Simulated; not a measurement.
A run of the program:

File input.yaml:

```yaml
crystal:
  lattice:
    - [3.8186334614, 0.0, 0.0]
    - [-1.9093167307, 3.3070335853, 0.0]
    - [0.0, 0.0, 6.65419919]
  atoms:
    - { symbol: Ba, position: [0.6666666667, 0.3333333333, 0.75] }
    - { symbol: Ba, position: [0.3333333333, 0.6666666667, 0.25] }
    - { symbol: O, position: [0.0, 0.0, 0.0] }
    - { symbol: O, position: [0.0, 0.0, 0.5] }
hamiltonian:
  xc: { exchange: pbe, correlation: pbe, exx: { coeff: 0.25, omega: 0.3 } }
  pseudopotentials: { kind: paw }
kpoints:
  mp_grid: { grid: [4, 4, 2] }
scf:
  occupations: { method: fermi_dirac, width: 0.05 }
output:
  forces: true
  stress: true
  eigenvalues: true
```

Potentials or basis: built-in PAW.

Launch:

```bash
$ dft run input.yaml --threads 2 --pin off --max-ram 5632MiB --backend cpu --events-out ev --progress --plain --runs-dir out
```

Hardware: 2 threads of Intel(R) Xeon(R) 6975P-C (Granite Rapids), on a shared host.

Task: How long does it take, and how much memory?

Result: Run time: 8.7 s on 2 threads of Intel(R) Xeon(R) 6975P-C (Granite Rapids), on a shared host, peak memory 0.87 GiB. Counts: scf iterations 15, plane waves 1631, k points 8, bands 20.
